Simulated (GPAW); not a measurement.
Write an ASE script for GPAW 26.7.0 that does the following.

```yaml
Task: relaxation of cell and atoms
Functional: PBEsol
Dispersion: D3(BJ)+ATM
Potentials_or_basis: PAW data sets generated in the run's folder for this functional
Cutoff: 600 eV
Basis: pw
k_mesh: 7 × 7 × 7
Occupations: fermi-dirac, width 0.05 eV
Spin: collinear spin, ferromagnetic start
Starting_moments: "[0.0, 3.0, 3.0, 3.0] μB"
Maxiter: 150
Optimizer: BFGS
Fmax: 0.02 eV/Å
Max_steps: 60
Convergence: density=1e-05 forces=0.0001
```

The system is Fe3Ge.

```
Ge Fe
1.0
     3.66050    0.00000    0.00000
     0.00000    3.66050    0.00000
     0.00000    0.00000    3.66050
Ge Fe
1 3
Direct
  0.00000 0.00000 0.00000
  0.50000 0.00000 0.50000
  0.50000 0.50000 0.00000
  0.00000 0.50000 0.50000
```

The cell comes from a database or a generator and needn't be the stable form of this composition.

One way to write it, as run:

run.py

```python
from ase import Atoms
from ase.calculators.mixing import SumCalculator
from ase.filters import FrechetCellFilter
from ase.io import write
from ase.optimize import BFGS
from dftd3.ase import DFTD3
from gpaw import GPAW, PW, setup_paths

setup_paths.insert(0, '.')

atoms = Atoms(['Ge', 'Fe', 'Fe', 'Fe'],
              cell=[[3.66050052, 0.0, 0.0],
                    [0.0, 3.66050052, 0.0],
                    [0.0, 0.0, 3.66050052]],
              scaled_positions=[[0.0, 0.0, 0.0],
                                [0.5, 0.0, 0.5],
                                [0.5, 0.5, 0.0],
                                [0.0, 0.5, 0.5]],
              pbc=True)
atoms.set_initial_magnetic_moments([0.0, 3.0, 3.0, 3.0])

calc = GPAW(mode=PW(600),
            xc='PBEsol',
            kpts={'size': (7, 7, 7), 'gamma': True},
            occupations={'name': 'fermi-dirac', 'width': 0.05},
            nbands=30,
            convergence={'density': 1e-05, 'forces': 0.0001},
            maxiter=150,
            txt='gpaw.txt')
atoms.calc = SumCalculator([calc, DFTD3(damping='d3bj', params_tweaks=dict(method='pbesol', atm=True))])
opt = BFGS(FrechetCellFilter(atoms), trajectory='relax.traj', logfile='-')
done = opt.run(fmax=0.02, steps=60)
calc.write('gs.gpw')
write('result.traj', atoms)
print('Converged:', done)
print('Cell:', atoms.cell.cellpar().round(4))
print('Volume:', round(atoms.get_volume(), 4))
print(atoms.get_scaled_positions().round(5))
```

Potentials or basis: PAW data sets generated in the run's folder for this functional, pw.

The run is started by

```sh
$ gpaw-setup -f PBEsol Fe Ge
$ OMP_NUM_THREADS=1 python run.py
```

It gave:

```yaml
Relaxed_volume: 11.41 Å³/atom
Relaxed_cell: a = 3.573 Å, b = 3.573 Å, c = 3.573 Å, α = 90.00°, β = 90.00°, γ = 90.00°
Space_group_after_relaxing_to_0.05_Å: Pm-3m (No. 221)
Energy_gained_by_relaxing: 38.8 meV/atom
Ionic_steps: 4
Pressure_after_relaxing: -0.1 GPa
Band_gap_on_the_k_mesh: none (metal or under the smearing width)
Net_moment: 6.19 μB per cell
Site_moments: Ge -0.07; Fe +2.07 μB
Dispersion_energy_per_atom: -0.337 eV
```

Caveat: each step starts from the last one's moments, so a moment once lost doesn't come back; the real-space grid changes only in steps as the cell moves; pairwise dispersion overbinds metals, which lowers pressure and volume.

Run time: 3.8 min on 1 thread of AMD EPYC 7R43 64-Core Processor (Zen 3), on a shared host, peak memory 0.27 GiB.
